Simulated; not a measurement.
SiO2:

```
CELL_PARAMETERS angstrom
5.06907 0.00000 0.00000
-2.53454 4.38995 0.00000
0.00000 0.00000 8.55849
ATOMIC_POSITIONS crystal
Si 0.33333 0.66667 0.43713
Si 0.33333 0.66667 0.06287
Si 0.66667 0.33333 0.56287
Si 0.66667 0.33333 0.93713
O 0.42126 0.00000 0.00000
O 0.33333 0.66667 0.25000
O 0.66667 0.33333 0.75000
O 0.00000 0.57874 0.50000
O 0.57874 0.57874 0.00000
O 0.57874 0.00000 0.50000
O 0.42126 0.42126 0.50000
O 0.00000 0.42126 0.00000
```

The cell comes from a database or a generator and needn't be the stable form of this composition.

Below is the output of the program for this cell. Logs are shortened: lines on timing, memory, paths and dates and some standing lists are left out, and cuts for length are marked.

```text
Warning: basis.ecutwfc = 300 eV is below the records' recommended 420 eV, and the density's cutoff is lower with it unless basis.ecutrho_ratio is high enough to keep the records' density cutoff: compare with a run at a higher cutoff
Warning: RAYON_NUM_THREADS=4 ignored (pool sized by the plan → 4); use --threads N
Engine: dft, aarch64-unknown-linux-gnu
Pseudopotentials: kind: paw
Pseudopotential: Si, paw, valence charge 4, recommended cutoff 420 eV (normal), Si.paw
Pseudopotential: O, paw, valence charge 6, recommended cutoff 420 eV (normal), O.paw
Functional definition: PBE
  parameter kappa = 0.804
  parameter beta = 0.06672455060314922
  exchange = pbe_x(kappa = kappa, mu = beta*pi^2/3)
  correlation = pbe_c(beta = beta)
Crystal: 12 atoms, lattice volume = 190.452 Å³
Basis set: ecut = 300 eV, 2251 PW (Γ), exchange–correlation on 60×60×100 points (8 copies of the dense FFT grid, shifted against one another)
Bands: 44, of which v1, the nominal top of the filled ones, is band 32 counted from 1 (31 counted from 0)
Symmetry: 12 space group operations
Space group: P6322 (ITA 182), of the structure as read, at distance tolerance 5.8e-5 Å
k-points: 14 of 108 (time reversal used)
Non-local potential: Si, projectors of the file, l = 0: 2, l = 1: 2, l = 2: 2
Non-local potential: O, projectors of the file, l = 0: 2, l = 1: 2, l = 2: 1
PAW form: soft (Blöchl's): semilocal exchange-correlation on the pseudo side does not see the compensation charge
[... 25 lines left out ...]
  E_nonlocal   = 459.151836
  E_hartree    = 1864.013846
  E_xc         = -823.970922
  E_vxc        = -957.238587  (∫ρ·V_xc dr)
  E_paw        = -3319.089578  (= ΣΔE_a)
  E_vpaw       = -300.483332  (= ΣTr[D̂ρ^β])
  E_aug_tail   = 0.075851  (compensation charges beyond the density's cutoff)
  E_ewald      = -1934.543412
  E_smearing   = -0.000000  (= −TS)
  E_closure    = 0.000000  (closes the sum)
  Σ components = -7092.611998   (vs F -7092.611998, Δ=0.00e0)
--- Forces (eV/Å), atoms counted from 1 ---
  atom   1  Si     0.00000000    -0.00000000     0.02036267
  atom   2  Si    -0.00000000    -0.00000000    -0.02036267
  atom   3  Si     0.00000000     0.00000000    -0.02036267
  atom   4  Si    -0.00000000     0.00000000     0.02036267
  atom   5  O     -0.25586527     0.00000000    -0.00000000
  atom   6  O      0.00000000    -0.00000000     0.00000000
  atom   7  O      0.00000000     0.00000000    -0.00000000
  atom   8  O     -0.12793264     0.22158582     0.00000000
  atom   9  O      0.12793264     0.22158582    -0.00000000
  atom  10  O      0.25586527    -0.00000000    -0.00000000
  atom  11  O     -0.12793264    -0.22158582    -0.00000000
  atom  12  O      0.12793264    -0.22158582     0.00000000
  max |Σ_I F_I| component: 2.78e-17 eV/Å
--- Stress (GPa, compression-positive) ---
        4.041846      -0.000000       0.000000
        0.000000       4.041846      -0.000000
        0.000000      -0.000000       3.965990
  P = ⅓ Tr σ = 4.0166 GPa (40.166 kbar)
--- Band table (eV; the first three rows and the last of 14) ---
  k-point 0: bands = ["-18.8960", "-18.4914", "-17.5079", "-16.8603", "-16.8424", "-16.8424", "-16.8313", "-16.8313", "-9.1451", "-7.9031", "-5.9382", "-5.2126", "-5.1700", "-5.1700", "-4.9830", "-4.9830", "-2.4328", "-1.9584", "-1.9584", "-1.6313", "-1.6313", "-1.3814", "-1.3028", "-1.3028", "-1.2894", "-1.2894", "-0.2072", "-0.2072", "-0.0984", "-0.0514", "0.5726", "0.5726", "6.1598", "8.4079", "8.9107", "9.4849", "9.9910", "9.9910", "10.3977", "10.8109", "10.8109", "10.9247", "12.5628", "12.5628"]
  k-point 1: bands = ["-18.8196", "-18.6270", "-17.3145", "-17.0001", "-16.8405", "-16.8379", "-16.8348", "-16.8325", "-8.8878", "-8.2891", "-5.6748", "-5.3310", "-5.1855", "-5.1007", "-5.0381", "-4.9396", "-2.1972", "-1.9260", "-1.8578", "-1.7663", "-1.7020", "-1.6729", "-1.2897", "-1.2865", "-1.2862", "-1.2852", "-0.1685", "-0.0656", "-0.0472", "0.2020", "0.2207", "0.5887", "6.5367", "7.4606", "9.7679", "9.7683", "9.8101", "10.1190", "10.3644", "10.5933", "10.7163", "11.3686", "12.1303", "12.2809"]
  k-point 2: bands = ["-18.8240", "-18.4117", "-17.5965", "-16.9582", "-16.8625", "-16.8560", "-16.8479", "-16.8364", "-8.9450", "-7.7174", "-6.1834", "-5.2644", "-5.1764", "-5.0646", "-4.8863", "-4.8547", "-2.4353", "-2.0374", "-1.9570", "-1.7380", "-1.6336", "-1.5128", "-1.4053", "-1.3687", "-1.1661", "-1.1437", "-0.5218", "-0.2638", "-0.0806", "0.0342", "0.4384", "0.5712", "6.5199", "8.7721", "9.0337", "9.5608", "9.8682", "10.0682", "10.6009", "10.6093", "10.8280", "11.2764", "11.7177", "12.3059"]
  k-point 13: bands = ["-18.2435", "-18.2432", "-17.7636", "-17.7627", "-16.8780", "-16.8713", "-16.8709", "-16.8706", "-7.6162", "-7.5961", "-6.3719", "-6.3324", "-4.8248", "-4.8065", "-4.7101", "-4.5600", "-2.5200", "-2.3955", "-2.2822", "-2.2505", "-1.6205", "-1.5974", "-1.5546", "-1.3096", "-0.8994", "-0.8215", "-0.6563", "-0.6375", "-0.1890", "-0.1645", "-0.0651", "0.2727", "9.1274", "9.2504", "9.4229", "9.5042", "9.6032", "9.7500", "10.6860", "10.6964", "11.0270", "11.2324", "11.5549", "11.7499"]
```

Task: Write the input and the command behind it.

Result: Single point with PBE, no spin polarisation. The files as run (others can give the same):

input.yaml
```yaml
crystal:
  lattice:
    - [5.0690738885, 0.0, 0.0]
    - [-2.5345369442, 4.3899467611, 0.0]
    - [0.0, 0.0, 8.55848854]
  atoms:
    - { symbol: Si, position: [0.3333333333, 0.6666666667, 0.4371258] }
    - { symbol: Si, position: [0.3333333333, 0.6666666667, 0.0628742] }
    - { symbol: Si, position: [0.6666666667, 0.3333333333, 0.5628742] }
    - { symbol: Si, position: [0.6666666667, 0.3333333333, 0.9371258] }
    - { symbol: O, position: [0.421258745, 0.0, 0.0] }
    - { symbol: O, position: [0.3333333333, 0.6666666667, 0.25] }
    - { symbol: O, position: [0.6666666667, 0.3333333333, 0.75] }
    - { symbol: O, position: [0.0, 0.578741255, 0.5] }
    - { symbol: O, position: [0.578741255, 0.578741255, 0.0] }
    - { symbol: O, position: [0.578741255, 0.0, 0.5] }
    - { symbol: O, position: [0.421258745, 0.421258745, 0.5] }
    - { symbol: O, position: [0.0, 0.421258745, 0.0] }
hamiltonian:
  xc: pbe
  pseudopotentials: { kind: paw }
kpoints:
  mp_grid: { grid: [6, 6, 3] }
scf:
  occupations: { method: fermi_dirac, width: 0.05 }
basis:
  ecutwfc: "300 eV"
output:
  forces: true
  stress: true
  eigenvalues: true
  write_density: true
  write_potential: true
  elf: true
  volumetric_format: npy
```

Potentials or basis: built-in PAW.
Run with:
```bash
$ dft run input.yaml --threads 4 --pin off --max-ram 11264MiB --backend cpu --events-out ev --progress --plain --runs-dir out
```

Caveat: odd divisions of the mesh miss points on the zone boundary, where band edges often lie, so the gap on the mesh can be too wide; the pressure holds a Pulay correction of +18.6 GPa for the finite cutoff; the cutoff lies under the one recommended for these potentials.

Timing: the PBE single point behind this (12 atoms in its input) took 2.5 s (wall time) on 4 threads of Arm Neoverse V1, with a peak memory of 0.41 GiB. The host was shared, so the time is rough. The program was a development build.
